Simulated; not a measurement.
**AlAs under changes of volume**

One of the cells (22.675 Å³/atom); the others are scaled copies at fixed shape and fractional positions:

```
CELL_PARAMETERS angstrom
0.00000 2.83040 2.83040
2.83040 0.00000 2.83040
2.83040 2.83040 0.00000
ATOMIC_POSITIONS crystal
As 0.75000 0.75000 0.75000
Al 0.00000 0.00000 0.00000
```

```yaml
Program: an electronic-structure code
Functional: PBE
Potentials_or_basis: built-in PAW
Cutoff: "420 eV (not typed: the program's choice for these potentials)"
k_mesh: 8 × 8 × 8
Occupations: fermi-dirac, width 0.05 eV
Spin: no spin polarisation
```

```tsv
volume (Å³/atom)	energy over the lowest point (meV/atom)	pressure (GPa)	gap on the mesh (eV)
21.314	50.44	8.1	1.33
21.768	30.50	6.1	1.37
22.221	15.99	4.2	1.41
22.675	?	?	?
23.128	1.19	1.1	1.48
23.582	0.00	-0.2	1.51
24.035	2.43	-1.4	1.54
```

Task: What does the run at 22.675 Å³/atom give?

Result: Energy over the lowest point 6.37 meV/atom; pressure 2.6 GPa; gap on the mesh 1.44 eV.

Worked out: A Birch-Murnaghan fit of order 3 (a polynomial in V^(-2/3)) to the other rows has its minimum at 23.50 Å³/atom with B0 = V·E''(V) = 67 GPa and B' = 4.2. It gives 6.37 meV/atom at 22.675 Å³/atom, against the run's 6.37, and -dE/dV = 2.6 GPa, against 2.6. A straight line through the other rows of the gap, of slope 1.75 eV per unit of ln V, gives 1.44 eV, against the run's 1.44.

Energies are extrapolated to zero smearing.

A mesh can miss the band edges. Spin-orbit coupling on As is left out.

Time and hardware: 7 timed runs behind this (PBE single point; inputs of 2 atoms) needed 1.1 to 2 s of wall time each (median 1.6 s), on one thread of Intel Xeon at 2.3 GHz. Launch command: `dft run input.yaml --threads 1 --pin off --max-ram 3584MiB --backend cpu --events-out ev --progress --plain --runs-dir out`. The hosts were shared, so the times are rough. The program was a development build.
